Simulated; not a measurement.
## Ag₂O: levels along high-symmetry lines

```yaml
crystal:
  lattice:
    - [3.07200, 0.00000, 0.00000]
    - [-1.53600, 2.66043, 0.00000]
    - [0.00000, 0.00000, 4.94100]
  atoms:
    - { symbol: Ag, position: [0.33333, 0.66667, 0.25000] }
    - { symbol: Ag, position: [0.66667, 0.33333, 0.75000] }
    - { symbol: O, position: [0.00000, 0.00000, 0.00000] }
```

Atom numbers follow the list: Ag1, Ag2, O3.

The cell comes from COD entry 1509684, which wasn't checked; take it as a given geometry. Its inner coordinates are ideal values, not refined ones.

These are results of DFT, PBE, all-electron LAPW, scalar-relativistic, not measurements.

Settings: a Γ-centred 10×10×6 k mesh, Fermi–Dirac smearing of 0.03 eV, basis error target 0.5 meV/atom, no spin polarisation.

Points in fractions of the reciprocal vectors of this cell: Γ (0, 0, 0), M (0.5, 0, 0), K (0.333, 0.333, 0), A (0, 0, 0.5), L (0.5, 0, 0.5), H (0.333, 0.333, 0.5). The path joins them by straight lines in the order Γ–M–K–Γ–A–L–H–A–L; legs that retrace an earlier one aren't tabulated. Energies are in eV from the Fermi level.

Question: Metal or insulator at this level of theory?

Answer: No gap opens: metallic or semimetallic.

Question: Tabulate bands 36 to 42, counted from the lowest band of the run, along the path.

Answer: 
| k (1/Å) | point | band 36 | band 37 | band 38 | band 39 | band 40 | band 41 | band 42 |
| --- | --- | --- | --- | --- | --- | --- | --- | --- |
| 0.00 | Γ | -3.08 | -3.08 | -1.94 | 0.27 | 0.27 | 4.83 | 6.31 |
| 0.30 |  | -2.90 | -2.59 | -1.66 | -0.29 | 0.21 | 5.73 | 6.46 |
| 0.59 |  | -2.68 | -1.71 | -1.24 | -0.69 | 0.01 | 6.82 | 7.53 |
| 0.89 |  | -2.55 | -1.87 | -1.37 | -0.36 | 1.11 | 6.23 | 7.38 |
| 1.18 | M | -2.37 | -1.98 | -1.43 | -0.61 | 3.01 | 3.98 | 7.78 |
| 1.35 |  | -2.39 | -1.90 | -1.14 | -0.79 | 3.28 | 4.08 | 7.87 |
| 1.52 |  | -2.43 | -1.86 | -1.18 | -0.61 | 3.94 | 4.37 | 8.13 |
| 1.69 |  | -2.48 | -1.85 | -1.56 | -0.19 | 4.80 | 4.90 | 7.58 |
| 1.86 | K | -2.49 | -1.78 | -1.78 | -0.04 | 5.65 | 5.65 | 5.80 |
| 2.20 |  | -2.53 | -1.78 | -1.09 | -0.48 | 2.31 | 7.55 | 7.84 |
| 2.54 |  | -2.78 | -1.38 | -1.09 | -0.40 | -0.21 | 7.01 | 8.19 |
| 2.89 |  | -2.90 | -2.37 | -1.60 | -0.42 | 0.19 | 5.99 | 6.50 |
| 3.23 | Γ | -3.08 | -3.08 | -1.94 | 0.27 | 0.27 | 4.83 | 6.31 |
| 3.39 |  | -3.04 | -3.04 | -1.77 | 0.21 | 0.21 | 3.96 | 7.28 |
| 3.54 |  | -2.95 | -2.95 | -1.33 | 0.08 | 0.08 | 2.76 | 8.78 |
| 3.70 |  | -2.92 | -2.92 | -0.78 | -0.06 | -0.06 | 1.75 | 10.29 |
| 3.86 | A | -2.94 | -2.94 | -0.45 | -0.12 | -0.12 | 1.26 | 11.22 |
| 4.16 |  | -2.95 | -2.92 | -0.73 | -0.04 | 0.12 | 2.17 | 11.51 |
| 4.45 |  | -2.86 | -2.85 | -1.37 | 0.09 | 1.22 | 3.65 | 9.99 |
| 4.75 |  | -2.70 | -2.66 | -1.65 | 0.11 | 2.25 | 5.16 | 6.84 |
| 5.04 | L | -2.51 | -2.42 | -1.64 | 0.08 | 2.69 | 5.30 | 6.32 |
| 5.21 |  | -2.44 | -2.39 | -1.44 | -0.15 | 2.82 | 5.31 | 6.60 |
| 5.38 |  | -2.34 | -2.25 | -1.01 | -0.67 | 3.14 | 5.29 | 7.35 |
| 5.55 |  | -2.22 | -1.95 | -1.24 | -0.61 | 3.64 | 5.05 | 7.84 |
| 5.72 | H | -2.09 | -1.68 | -1.68 | -0.43 | 4.35 | 4.35 | 7.42 |
| 6.07 |  | -2.57 | -1.71 | -1.50 | -0.80 | 2.96 | 6.11 | 7.09 |
| 6.41 |  | -2.74 | -2.68 | -1.19 | -0.49 | 1.80 | 4.17 | 10.12 |
| 6.75 |  | -2.95 | -2.91 | -0.74 | -0.27 | 0.42 | 2.38 | 11.60 |
| 7.09 | A | -2.94 | -2.94 | -0.45 | -0.12 | -0.12 | 1.26 | 11.22 |

Time and hardware: the run behind this (3 atoms in its input) took 72 s on one thread (processor not recorded). The program was a development build.
